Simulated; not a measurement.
Crystal: TiAu.

```
Au Ti
1.0
     2.98648    0.00000    0.00000
    -1.49324    2.58636    0.00000
     0.00000    0.00000    4.55402
Au Ti
1 1
Direct
  0.33333 0.66667 0.50000
  0.00000 0.00000 0.00000
```

Measurements of this composition are mostly on another form, of space group No. 51.

```yaml
Program: an electronic-structure code
Task: relaxation of cell and atoms
Functional: PBE
Dispersion: D4
Potentials_or_basis: built-in PAW
Cutoff: "420 eV (not typed: the program's choice for these potentials)"
k_mesh: 10 × 10 × 6
Occupations: fermi-dirac, width 0.05 eV
Spin: no spin polarisation
```

At the start: volume 17.59 Å³/atom.

Task: Where does the relaxation end?

Result: It ends after 6 steps and the volume is 16.89 Å³/atom (-3.9 %); space group P-6m2 (No. 187, to 0.05 Å).

Step by step:
```tsv
step	energy change (eV)	largest force (eV/Å)	volume (Å³)
1	0.0000	0.0000	35.18
2	-0.0200	0.0000	34.00
3	-0.0206	0.0000	33.81
4	-0.0208	0.0000	33.77
5	-0.0209	0.0000	33.79
6	-0.0206	0.0000	33.79
```

Final structure:
```xyz
2
Lattice="2.9289 0.0000 0.0000 -1.4645 2.5365 0.0000 0.0000 0.0000 4.5482" Properties=species:S:1:pos:R:3 pbc="T T T"
Au    0.0000    1.6910    2.2741
Ti    0.0000    0.0000    0.0000
```

Caveat: the plane-wave basis is chosen anew once the cell has moved, so the energies of steps on either side of that aren't comparable; pairwise dispersion overbinds metals, which lowers pressure and volume.

Cost: the PBE+D4 cell relaxation behind this (2 atoms in its input) took 7.6 s (wall time) on 2 threads of Intel Xeon 6975P-C (Granite Rapids), with a peak memory of 0.43 GiB. Command: `dft run input.yaml --threads 2 --pin off --max-ram 5632MiB --backend cpu --events-out ev --progress --plain --runs-dir out`. The host was shared, and the program was a development build.
